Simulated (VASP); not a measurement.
# MoSe2 (R3m) in VASP: further runs, part 2 of 2

VASP 6.6.1.

### Step 4. Single point, PBEsol, collinear spin, zero start

File INCAR:

```
SYSTEM = MoSe2
  ALGO = Normal
  EDIFF = 1E-7
  ENCUT = 520
  GGA = PS
  ISIF = 2
  ISMEAR = 0
  ISPIN = 2
  LASPH = .True.
  LCHARG = .False.
  LMAXMIX = 4
  LORBIT = 11
  LREAL = .False.
  LWAVE = .False.
  MAGMOM = 0 0 0
  NBANDS = 24
  NELM = 150
  PREC = Accurate
  SIGMA = 0.05
```

File KPOINTS:

```
k-points
0
Gamma
  7 7 7
  0 0 0
```

File POSCAR:

```
MoSe2
1.0
    1.6460005300      0.9503188500      6.4639983700
   -1.6460005300      0.9503188500      6.4639983700
    0.0000000000     -1.9006377000      6.4639983700
Mo Se
1 2
Direct
    0.6667000000      0.6667000000      0.6667000000
    0.2503666667      0.2503666667      0.2503666667
    0.4167000000      0.4167000000      0.4167000000
```

Potentials or basis: VASP PAW PBE potentials, release 64 (Mo_sv, Se).

The run is started by

```
$ cat potpaw_PBE.64/Mo_sv/POTCAR potpaw_PBE.64/Se/POTCAR > POTCAR
$ mpirun -np 1 vasp_std > vasp.out
```

OUTCAR:

```text
SYSTEM = MoSe2
   EDIFF = 1E-7
   ENCUT = 520
   GGA = PS
   ISIF = 2
   ISMEAR = 0
   ISPIN = 2
   LASPH = .True.
   LORBIT = 11
   LREAL = .False.
   NELM = 150
   PREC = Accurate

 ion  position               nearest neighbor table
   1  0.667  0.667  0.667-   2 2.49   2 2.49   2 2.49   3 2.49   3 2.49   3 2.49
   2  0.250  0.250  0.250-   1 2.49   1 2.49   1 2.49
   3  0.417  0.417  0.417-   1 2.49   1 2.49   1 2.49

  LATTYP: Found a trigonal (rhomboedric) cell.
 ALAT       =     6.7376330108
 COS(alpha) =     0.8806354861

  Lattice vectors:

 A1 = (   1.6460005300,   0.9503188500,   6.4639983700)
 A2 = (  -1.6460005300,   0.9503188500,   6.4639983700)
 A3 = (   0.0000000000,  -1.9006377000,   6.4639983700)

Analysis of symmetry for initial positions (statically):
=====================================================================
 Subroutine PRICEL returns:
 Original cell was already a primitive cell.

 Routine SETGRP: Setting up the symmetry group for a
 trigonal (rhombohedral) supercell.

 Subroutine GETGRP returns: Found  6 space group operations
[... 850 lines left out ...]
      3     -28.8232      1.00000
      4     -28.8232      1.00000
      5      -8.6679      1.00000
      6      -7.1794      1.00000
[... 637 lines left out ...]
     23      17.4916      0.00000
     24      18.1082      0.00000

 [... further k-points ...]
[... 5 lines left out ...]
  --------------------------------------------------------------------------------------
  -------------------------------------------------------------------------------------
  Total        0.5373141      0.5373141      2.6155945      0.0000000      0.0000000      0.0000000
  in kB       14.1901511     14.1901512     69.0763205      0.0000000      0.0000000      0.0000000
  external PRESSURE =      32.4855409 kB  Pullay stress =       0.0000000 kB

 VOLUME and BASIS-vectors are now :
 -----------------------------------------------------------------------------
  energy-cutoff  :      520.00
  volume of cell :       60.67
      direct lattice vectors                 reciprocal lattice vectors
     1.646000530  0.950318850  6.463998370     0.303766609  0.175379734  0.051567670
    -1.646000530  0.950318850  6.463998370    -0.303766609  0.175379734  0.051567670
     0.000000000 -1.900637700  6.463998370     0.000000000 -0.350759467  0.051567670

 POSITION                                       TOTAL-FORCE (eV/Angst)
 -----------------------------------------------------------------------------------
      0.00000      0.00000     12.92864         0.000000      0.000000      0.108621
      0.00000      0.00000      4.85511         0.000000      0.000000     -0.864441
      0.00000      0.00000      8.08064         0.000000     -0.000000      0.755820
 -----------------------------------------------------------------------------------
    total drift:                               -0.000000     -0.000000     -0.000097

  FREE ENERGIE OF THE ION-ELECTRON SYSTEM (eV)
  ---------------------------------------------------
  free  energy   TOTEN  =       -21.5883987540 eV

  energy  without entropy=      -21.5883987540  energy(sigma->0) =      -21.58839875

 total charge

# of ion       s       p       d       tot
------------------------------------------
    1        2.287   6.200   4.018  12.505
    2        1.479   2.343   0.071   3.893
    3        1.479   2.340   0.071   3.890
--------------------------------------------------
tot          5.245  10.882   4.160  20.287

 magnetization (x)

# of ion       s       p       d       tot
------------------------------------------
    1       -0.000   0.000  -0.000  -0.000
    2       -0.000  -0.000   0.000  -0.000
    3       -0.000   0.000   0.000   0.000
--------------------------------------------------
tot         -0.000   0.000  -0.000  -0.000
```

It took 4.2 min on 1 thread of AMD EPYC 9R45 (Zen 5), shared host; peak memory 0.45 GiB.

What came out:

```
Free energy                                           : -21.5884 eV
Pressure                                              : 3.2 GPa
Largest force                                         : 0.864 eV/Å
Band gap on the k mesh                                : 1.04 eV, indirect (least direct gap 1.82 eV)
Net moment                                            : 0.00 μB per cell
Valence electrons inside the program's atomic spheres : Mo 12.51; Se 3.89
```

Forces in eV/Å, atoms in the order of the input:
```
Mo   0.000  0.000  0.109
Se   0.000  0.000 -0.864
Se   0.000  0.000  0.756
```

Levels at points of the mesh, in eV from the valence-band top:
Spin up:
```tsv
k point	band 11	band 12	band 13	band 14	band 15	band 16
(0.00, 0.00, 0.00)	-1.87	-1.11	-0.88	2.37	2.37	2.86
```
Spin down:
| k point | band 11 | band 12 | band 13 | band 14 | band 15 | band 16 |
| --- | --- | --- | --- | --- | --- | --- |
| (0.00, 0.00, 0.00) | -1.87 | -1.11 | -0.88 | 2.37 | 2.37 | 2.86 |

Caveat: the PAW data sets were made with another functional, which shifts forces and pressure a little; an odd mesh through Γ misses points on the zone boundary, where band edges often lie.
